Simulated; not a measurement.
DyClO:

```
Dy Cl O
1.0
     3.91019    0.00000    0.00000
     0.00000    3.91019    0.00000
     0.00000    0.00000    6.72364
Dy Cl O
2 2 2
Cartesian
  1.9551 0.0000 5.6017
  0.0000 1.9551 1.1219
  1.9551 0.0000 2.5028
  0.0000 1.9551 4.2209
  1.9551 1.9551 0.0000
  0.0000 0.0000 0.0000
```

The cell is a database's computed one.

Alike in all runs: program unnamed; functional PBEsol; potentials or basis built-in PAW; cutoff 420 eV (not typed: the program's choice for these potentials); k mesh 7 × 7 × 4; occupations fermi-dirac, width 0.05 eV.

The same cell was started in several ways:

```tsv
start	free energy over the lowest (meV/atom)	net moment (μB)	site or absolute moments (μB)	gap
collinear spin, antiferromagnetic start of up to 5 μB	2.1	0.00	Dy +4.82, -4.82; Cl -0.01, +0.01; O +0.00	none (metal or under the smearing width)
collinear spin, random start of up to 2.32 μB	0.0	10.00	Dy +4.82; Cl +0.02; O +0.08	none (metal or under the smearing width)
no spin polarisation	1393.5	-	-	none (metal or under the smearing width)
collinear spin, ferromagnetic start of up to 6.5 μB	0.0	10.00	Dy +4.82; Cl +0.02; O +0.08	none (metal or under the smearing width)
collinear spin, ferromagnetic start of up to 5 μB	0.0	10.00	Dy +4.82; Cl +0.02; O +0.08	none (metal or under the smearing width)
collinear spin, ferrimagnetic start of up to 5 μB	2.1	0.00	Dy +4.82, -4.82; Cl -0.01, +0.01; O +0.00	none (metal or under the smearing width)
```

The spin-polarised runs without a constraint all converged, yet they end up to 2 meV/atom apart: a converged run can sit in a state that isn't the lowest. Allowing spin polarisation gains 1393 meV/atom. A still lower state may exist.

Caveats: without U or exact exchange the f levels are misplaced, which can close gaps and shift moments and volumes; the magnetic or orbital state may not be the lowest (some runs); spin-orbit coupling is left out, which moves the levels of the heavy elements (some runs).

Timing: 6 timed runs behind this (PBEsol single point; inputs of 6 atoms) needed 3.3 to 50 s of wall time each (median 27 s), on 2 threads of Intel Xeon 6975P-C (Granite Rapids). Launch command: `dft run input.yaml --threads 2 --pin off --max-ram 5632MiB --backend cpu --events-out ev --progress --plain --runs-dir out`. The hosts were shared with other jobs. The program was a development build.
